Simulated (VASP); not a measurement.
Runs of VASP 6.6.1 on LaGe3Rh. The structure is tetragonal, space group I4mm (No. 107). Conventional cell: a = 4.432 Å, b = 4.432 Å, c = 10.101 Å, α = 90.00°, β = 90.00°, γ = 90.00°. Around La (site symmetry 4mm) lie 12 Ge at 3.23 to 3.46 Å and 5 Rh at 3.43 to 3.53 Å. Rh (site symmetry 4mm) is surrounded by 5 Ge at 2.41 to 2.45 Å. Ge (site symmetry 4mm) is surrounded by 1 Rh at 2.41 Å and 4 Ge at 2.73 Å. Around Ge (site symmetry 2mm) lie 2 Rh at 2.45 Å and 2 Ge at 2.73 Å. The cell is a database's computed one.

```tsv
level	potentials or basis	gap on the mesh (eV)	pressure (GPa)	relaxed volume (Å³/atom)	largest force (eV/Å)
AM05	VASP PAW PBE potentials, release 64 (La, Rh_pv, Ge_d)	none	0.0	19.31	0.01
PW91	VASP PAW PBE potentials, release 64 (La, Rh_pv, Ge_d)	none	0.0	(b)	0.01
PBEsol	VASP PAW PBE potentials, release 64 (La, Rh_pv, Ge_d)	none	0.0	(a)	0.01
BLYP	VASP PAW PBE potentials, release 64 (La, Rh_pv, Ge_d)	none	0.0	21.60	-
revPBE	VASP PAW PBE potentials, release 64 (La, Rh_pv, Ge_d)	none	0.0	20.55	-
RPBE	VASP PAW PBE potentials, release 64 (La, Rh_pv, Ge_d)	none	0.0	20.68	0.01
LDA	VASP PAW LDA potentials, release 64 (La, Rh_pv, Ge_d)	none	0.0	18.99	0.01
```

Alike in all rows: task relaxation of cell and atoms; no spin polarisation; cell relaxed; k mesh 7 × 7 × 7; cutoff (eV) 600; smearing fermi-dirac 0.05 eV.

**Question.** Estimate the missing entries.

**Answer.** (a) 19.38; (b) 20.28.

Caveats: the PAW data sets were made with another functional, which shifts forces and pressure a little (some runs).

A k mesh can miss the band edges, and the runs leave out spin-orbit coupling on Ge, La, Rh.

A gap of «none» marks a metal or a gap under the smearing width.

Runs at the PBE level aren't shown here.

Wall time of the runs with 5 atoms in the input: revPBE cell relaxation, 13 min; RPBE cell relaxation, 13 min; PW91 cell relaxation, 13 min; PBEsol cell relaxation, 14 min; AM05 cell relaxation, 15 min; LDA cell relaxation, 16 min; BLYP cell relaxation, 37 min. They ran on one MPI rank of Intel Xeon 6975P-C (Granite Rapids). Launch command: `mpirun -np 1 vasp_std > vasp.out`. Each time covers all that its run computed. The hosts were shared with other jobs.
